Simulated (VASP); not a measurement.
**TmS under changes of volume**

One of the cells (20.152 Å³/atom); the others are scaled copies at fixed shape and fractional positions:

```xyz
2
Lattice="0.0000 2.7213 2.7213 2.7213 0.0000 2.7213 2.7213 2.7213 0.0000" Properties=species:S:1:pos:R:3 pbc="T T T"
Tm    2.7213    2.7213    2.7213
S     0.0000    0.0000    0.0000
```

The cell comes from a database or a generator and needn't be the stable form of this composition.

| Quantity | Value |
| --- | --- |
| Program | VASP 6.6.1 |
| Functional | PBE |
| Potentials or basis | VASP PAW PBE potentials, release 64 (Tm, S) |
| Cutoff | 520 eV |
| k mesh | 9 × 9 × 9 |
| Occupations | fermi-dirac, width 0.05 eV |
| Spin | collinear spin, ferromagnetic start |
| Starting moments | [2.0, 0.0] μB |

| volume (Å³/atom) | energy over the lowest point (meV/atom) | pressure (GPa) | moment (μB per cell) |
| --- | --- | --- | --- |
| 18.572 | 110.07 | 13.8 | 1.20 |
| 18.967 | 79.09 | 11.4 | 1.20 |
| 19.362 | 53.86 | 9.1 | 1.19 |
| 20.152 | 18.46 | 5.4 | 1.18 |
| 20.547 | ? | ? | ? |
| 20.942 | 0.00 | 2.3 | 1.17 |

Question: What does the run at 20.547 Å³/atom give?

Answer: Energy over the lowest point 7.31 meV/atom; pressure 3.7 GPa; moment 1.17 μB per cell.

Worked out: A Birch-Murnaghan fit of order 3 (a polynomial in V^(-2/3)) to the other rows has no minimum within the range. It gives 7.32 meV/atom at 20.547 Å³/atom, against the run's 7.31, and -dE/dV = 3.7 GPa, against 3.7. A straight line through the other rows of the moment, of slope -0.0135 μB per Å³/atom, gives 1.18 μB, against the run's 1.17.

Energies are extrapolated to zero smearing.

Caveats: the magnetic or orbital state may not be the lowest; without U or exact exchange the f levels are misplaced, which can close gaps and shift moments and volumes.

Timing: 6 timed runs behind this (PBE equation of state; inputs of 2 atoms) took 84 s to 2.9 min of wall time each (median 2 min), on one MPI rank of Intel Xeon Platinum 8559C (Emerald Rapids). Launch command: `mpirun -np 1 vasp_std > vasp.out`. The hosts were shared, so the times are rough.
